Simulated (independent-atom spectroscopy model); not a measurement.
Peak areas are calculated for a homogeneous solid (computed cross sections, dipole angular factors, TPP-2M paths, tabulated binding energies of the elements, no chemical shifts). The TPP-2M gap parameter is set to 0, which shortens the paths if the solid is an insulator. Listed are full shells bound by more than 14 eV, with kinetic energy above 150 eV and area above 1 % of the strongest (a doublet is listed only if both partners pass the cuts on binding and kinetic energy, and then whole if its stronger partner passes 1 %); Auger lines and the 2s levels of N, O and F are left out, and shallow levels are bands in real solids. Conditions: photon energy 1486.7 eV, 45° between source and analyser; density 5.585 g/cm³.

Problem. Every element of the compound shows at least one peak. Which elements are present, and in what ratio?

```
binding energy (eV)  relative intensity
               20.1                 8.5
               21.6                 4.5
               35.5                 7.1
               37.6                 3.7
               38.9                 4.6
               63.2                 3.4
               75.1                13.6
               77.3                 7.1
              122.5                 7.2
              134.2                50.4
              136.0                34.6
              227.9                44.3
              231.1                30.4
              270.0                64.1
              280.3                32.9
              358.7                24.6
              394.0                40.3
              411.6                20.4
              506.3                14.0
              532.0               100.0
              932.7                70.0
              952.3                35.3
             1096.7                17.0
```

In this model the signal per atom, relative to the largest, is 0.458 for the peak at 270.0, 0.634 for the peak at 227.9, 1.00 for the peak at 932.7, 0.238 for the peak at 532.0.

Solution. Sr₂CuMoO₆. Assignments: 20.1 Sr 4p3/2, 21.6 Sr 4p1/2, 35.5 Mo 4p3/2, 37.6 Mo 4p1/2, 38.9 Sr 4s, 63.2 Mo 4s, 75.1 Cu 3p3/2, 77.3 Cu 3p1/2, 122.5 Cu 3s, 134.2 Sr 3d5/2, 136.0 Sr 3d3/2, 227.9 Mo 3d5/2, 231.1 Mo 3d3/2, 270.0 Sr 3p3/2, 280.3 Sr 3p1/2, 358.7 Sr 3s, 394.0 Mo 3p3/2, 411.6 Mo 3p1/2, 506.3 Mo 3s, 532.0 O 1s, 932.7 Cu 2p3/2, 952.3 Cu 2p1/2, 1096.7 Cu 2s. Intensity over signal per atom gives Sr 64.1/0.458 ≈ 140, Mo 44.3/0.634 ≈ 70, Cu 70.0/1.00 ≈ 70, O 100.0/0.238 ≈ 420, in the ratio 2 : 1 : 1 : 6.
